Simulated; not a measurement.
## LaZn3P3 — 139La NMR of the central transition

Cell: a computed structure from the Materials Project (it need not be an observed phase), atoms as given.

Space group P6_3/mmc (No. 194); a = 4.0490, c = 20.1838 Å, γ = 120.00°.

```
site  Wyckoff  site symmetry       x       y       z
  La       2a           -3m.  0.0000  0.0000  0.5000
 Zn3       2d           -6m2  0.6667  0.3333  0.2500
 Zn5       4f            3m.  0.6667  0.3333  0.6312
  P9       4f            3m.  0.6667  0.3333  0.0896
 P13       2c           -6m2  0.6667  0.3333  0.7500
```

One atom of each set is listed.

All values are calculated (DFT, PBE, plane waves and PAW, scalar-relativistic, 420 eV cutoff, Γ-centred 8×8×2 k-points, Fermi–Dirac smearing 0.02 eV), not measured.

139La has I = 7/2 and Q = 206.0 mb (Pyykkö 2018); at 11.7 T its Larmor frequency is ν₀ = 70.9 MHz (from the bare nuclear moment; shielding lowers the observed one by a per cent or two). Only the quadrupole interaction is simulated: positions count from each site's isotropic chemical shift, and J coupling is left out, as are shift anisotropy and dipolar coupling, which fast spinning averages.

Q: Simulate the second-order pattern (fast magic-angle spinning, Gaussian broadening 0.5 kHz) of site La (6 P at 2.96 Å).

A: The calculation gives C_Q = 17.9 MHz and η = 0.00, so ν_Q = 1.28 MHz and the centre of gravity lies at -163 ppm (-11.5 kHz).

| offset (kHz) | height |
| --- | --- |
| -30.08 | 0 |
| -29.37 | 0 |
| -28.66 | 3 |
| -27.96 | 4 |
| -27.25 | 4 |
| -26.54 | 4 |
| -25.84 | 4 |
| -25.13 | 5 |
| -24.42 | 5 |
| -23.72 | 5 |
| -23.01 | 5 |
| -22.31 | 5 |
| -21.60 | 5 |
| -20.89 | 5 |
| -20.19 | 5 |
| -19.48 | 6 |
| -18.77 | 7 |
| -18.07 | 70 |
| -17.36 | 67 |
| -16.65 | 46 |
| -15.95 | 40 |
| -15.24 | 35 |
| -14.53 | 34 |
| -13.83 | 32 |
| -13.12 | 32 |
| -12.41 | 31 |
| -11.71 | 31 |
| -11.00 | 31 |
| -10.30 | 32 |
| -9.59 | 33 |
| -8.88 | 34 |
| -8.18 | 35 |
| -7.47 | 38 |
| -6.76 | 42 |
| -6.06 | 48 |
| -5.35 | 60 |
| -4.64 | 100 |
| -3.94 | 66 |
| -3.23 | 0 |
| -2.52 | 0 |

An axis of threefold or higher order runs through La, so V_zz lies along it and η is zero.

Without spin–orbit coupling (the program notes it for La) the gradients can shift by some per cent, and by up to a factor of two, as the program warns. With a gap of 0.2 eV on this mesh, the gradients can still move by some per cent as the k-mesh gets denser.

The run behind this (14 atoms in its input) took 25 s of wall time on one thread of Intel Xeon 6975P-C (Granite Rapids). Command: `dft run input.yaml --threads 1 --pin off --max-ram 2560MiB --backend cpu --events-out ev --progress --plain --runs-dir out`. The host was shared, and the program was a development build.
